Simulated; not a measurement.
# CrNi (R-3m): moments, gap and shell filling against U

```
Cr Ni
1.0
     1.24449    0.71851    4.14780
    -1.24449    0.71851    4.14780
     0.00000   -1.43702    4.14780
Cr Ni
1 1
Cartesian
  0.0000 0.0000 0.0000
  0.0000 0.0000 6.2217
```

The geometry is a structure from the Materials Project, held fixed and not relaxed.

Settings: r²SCAN, 15×15×15 k mesh, Fermi–Dirac smearing of 0.05 eV. PAW means the program on its default frozen-core files; LAPW is all-electron LAPW. Site moments are integrated in spheres about the atoms, whose radii differ between the methods. Start moments of the first PAW run (μB): Cr1 3, Ni2 1.5.

U is Dudarev's effective value on Löwdin-orthogonalised free-atom orbitals with fully localised double counting, unless a row says otherwise (a row with U and J takes Liechtenstein's form); the search for lower states is left at its default. Gaps are Kohn–Sham gaps on the k mesh over both spins.

Without U, PAW counts the shell on its file's own orbitals, so that entry can be offset from the others.

| run | largest site moment PAW (μB) | largest site moment LAPW (μB) | gap PAW (eV) | gap LAPW (eV) | Cr d electrons PAW | electrons LAPW | P PAW (GPa) | P LAPW (GPa) |
| --- | --- | --- | --- | --- | --- | --- | --- | --- |
| no U | 0.40 | 0.43 | metal | metal | 5.21 | 5.24 | -4.7 | -4.7 |
| U = 3 eV on Cr d | 3.69 | 3.92 | metal | metal | 5.13 | 5.13 | 47.5 | 47.6 |
| U = 6 eV on Cr d | 3.99 | 4.25 | metal | metal | 5.12 | 5.12 | 57.3 | 57.4 |
| U = 8 eV on Cr d | 4.07 | 4.34 | metal | metal | 5.11 | 5.11 | 61.2 | 61.3 |

Question: Give the eigenvalues of the occupation matrix of Cr1 d for «U = 3 eV on Cr d» by PAW.

Answer: Majority spin: 0.90, 0.90, 0.93, 0.96, 0.96. Minority spin: 0.07, 0.07, 0.09, 0.12, 0.12.

The PAW files were made with PBE; the program remakes their cores once for the run's functional and then keeps them frozen. In at least one run the program's final test of stability wasn't made or came to no verdict. r²SCAN is known to give itinerant transition metals moments and polarisation energies that are too large. The magnetic state is the one that this cell and start allow. It needn't be the compound's measured order, which may need a larger cell or be absent.

Run times: 8 timed runs behind this (inputs of 2 atoms) took 1.8 to 6.8 min of wall time each (median 4.9 min), on one thread of Arm Neoverse V1. Launch command: `dft run input.yaml --threads 1 --pin off --max-ram 3072MiB --backend cpu --events-out ev --progress --plain --runs-dir out`. The hosts were shared with other jobs. The program was a development build.
